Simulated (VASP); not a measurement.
# Excitons by G0W0 and the Bethe-Salpeter equation for 9 compounds in the rock-salt structure

PBE, G0W0 and BSE, VASP 6.6.1. GW step before the BSE: G0W0. Cutoff, mesh and other numerical settings are chosen for each system.

| System | k mesh | First bright excitation (eV) | Direct quasiparticle gap on the mesh (eV) | Direct Kohn-Sham gap on the mesh (eV) |
|---|---|---|---|---|
| MgO | 8 × 8 × 8 | 6.71 | 7.42 | 4.84 |
| CaO | 8 × 8 × 8 | 5.75 | 6.27 | 4.03 |
| BaO | 4 × 4 × 4 | 2.52 | 2.99 | 1.96 |
| NaF | 8 × 8 × 8 | 8.75 | 10.49 | 6.30 |
| MgS | 8 × 8 × 8 | 4.85 | 5.18 | 3.71 |
| PbS | 4 × 4 × 4 | 0.44 | 0.47 | 0.36 |
| NaCl | 6 × 6 × 6 | 7.03 | 8.02 | 5.22 |
| KCl | 6 × 6 × 6 | 6.75 | 7.84 | 5.19 |
| MgSe | 4 × 4 × 4 | 3.41 | 3.78 | 2.56 |

Over these 9 rows, direct Kohn-Sham gap on the mesh rises as direct quasiparticle gap on the mesh rises (rank correlation 1.00).

Limits: Bands, mesh and cutoff of the G0W0 step are small, so absolute energies aren't converged; on so coarse a mesh the pull between electron and hole comes out too strong, so excitations lie too far below the gap; the meshes are coarse for spectra: peaks stand apart that denser ones merge, and ε at zero frequency can come out too high, most of all with small gaps; noted for BaO, PbS, MgSe: the pairs hold 4 valence and 4 conduction bands, and what lies beyond is missing from ε; noted for NaF, NaCl, KCl: the pairs hold 6 valence and 8 conduction bands, and what lies beyond is missing from ε; noted for MgO, MgS: the pairs hold 4 valence and 8 conduction bands, and what lies beyond is missing from ε; spin-orbit coupling is left out, which matters most with heavy elements; with meshes this small the screening of crystals with small gaps comes out far too strong, so their corrections aren't converged.

## Input for BaO

INCAR.step1:
```
PREC = Accurate
ENCUT = 420
ISMEAR = 0
SIGMA = 0.02
EDIFF = 1E-8
LASPH = T
KPAR = 4
LWAVE = T
LCHARG = F
```

INCAR.step2:
```
PREC = Accurate
ENCUT = 420
ISMEAR = 0
SIGMA = 0.02
EDIFF = 1E-7
LASPH = T
KPAR = 4
LWAVE = T
LCHARG = F
ALGO = Exact
NELM = 1
LOPTICS = T
ISTART = 1
NBANDS = 40
NEDOS = 2000
```

INCAR.step3:
```
PREC = Accurate
ENCUT = 420
ISMEAR = 0
SIGMA = 0.02
LASPH = T
KPAR = 4
LWAVE = T
LCHARG = F
ALGO = EVGW0
NELMGW = 1
ISTART = 1
NBANDS = 40
ENCUTGW = 100
NOMEGA = 48
NBANDSGW = 24
PRECFOCK = Fast
```

INCAR.step4:
```
PREC = Accurate
ENCUT = 420
ISMEAR = 0
SIGMA = 0.02
LASPH = T
KPAR = 4
LWAVE = F
LCHARG = F
ALGO = BSE
NBANDS = 40
NBANDSO = 4
NBANDSV = 4
IBSE = 2
NBSEEIG = 4
ENCUTGW = 100
PRECFOCK = Fast
ANTIRES = 0
OMEGAMAX = 25
CSHIFT = 0.15
NOMEGA = 1000
ISTART = 1
```

KPOINTS:
```
k-points
0
Gamma
  4 4 4
```

POSCAR:
```
BaO
1.0
    0.0000000000      2.7500000000      2.7500000000
    2.7500000000      0.0000000000      2.7500000000
    2.7500000000      2.7500000000      0.0000000000
Ba O
1 1
Direct
    0.0000000000      0.0000000000      0.0000000000
    0.5000000000      0.5000000000      0.5000000000
```

Commands (each step's output is kept before the next begins):
```
cat potpaw_PBE.64/Ba_sv_GW/POTCAR potpaw_PBE.64/O_GW/POTCAR > POTCAR
cp INCAR.step1 INCAR
mpirun -np 4 vasp_std > vasp.out
cp INCAR.step2 INCAR
mpirun -np 4 vasp_std > vasp.out
cp INCAR.step3 INCAR
mpirun -np 4 vasp_std > vasp.out
cp INCAR.step4 INCAR
mpirun -np 4 vasp_std > vasp.out
```

Time and hardware: 9 timed runs behind this (inputs of 2 atoms) needed 12 s to 40 min of wall time each (median 7.1 min), on 4 MPI ranks of various AMD EPYC and Intel Xeon processors. The hosts were shared with other jobs.
